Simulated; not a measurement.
**Formation energy of LaTe3**

Computed with an electronic-structure code (plane waves, PAW, 500 eV cutoff): r²SCAN, scalar-relativistic, no spin polarisation, Γ-centred 6×6×6 mesh, 0.05 eV Gaussian smearing; PAW files: the program's generated set soft_2.

The chain of runs began from a structure of the Materials Project database, expanded in volume; all values here are this work's own. Such entries can be computed or ordered models and not known phases.

The structure is orthorhombic, space group Cmcm (No. 63). Conventional cell: a = 4.432 Å, b = 27.097 Å, c = 4.432 Å, α = 90.00°, β = 90.00°, γ = 90.00°. La (site symmetry m2m) has 9 Te at 3.27 to 3.44 Å as nearest neighbours. Around Te (site symmetry m2m) lie 4 Te at 3.13 Å and 2 La at 3.44 Å. Te (site symmetry m2m) is surrounded by 4 Te at 3.13 Å and 2 La at 3.43 Å. Around Te (site symmetry m2m) lie 5 La at 3.27 to 3.38 Å. (Neighbours are counted to 15 % beyond the shortest distance.)

The elements were computed in their standard states with the same datasets, cutoff and functional. Total energies depend on the potentials used, so only differences within one code and one set of settings carry meaning.

Energy of the relaxed cell (8 atoms, smearing extrapolated to zero): -54508.208 eV. Elements, in eV/atom: La -6264.678, Te -6994.823.

Q: What is the formation energy?

A: [-54508.208 − (2 × -6264.678 + 6 × -6994.823)] / 8 = -1.24 eV/atom, or -120 kJ per mole of atoms.

The value is for 0 K, without zero-point energy. A negative value shows stability against the elements alone, not against other compounds or structures.

No spin–orbit coupling, a notable omission for heavy elements. The structure is built of weakly bound layers, and this functional has no dispersion term, so their spacing and all that hangs on it (volume, the soft elastic constants, low modes, dielectric constants) are poorly given.

A run of the r2SCAN single point behind this (8 atoms in its input) took 3.3 min of wall time on 4 threads of Arm Neoverse V1, with a peak memory of 3.2 GiB. Launch command: `dft run input.yaml --threads 4 --pin off --max-ram 8192MiB --backend cpu --events-out ev --progress --plain --runs-dir out`. The host was shared with other jobs. The program was a development build.
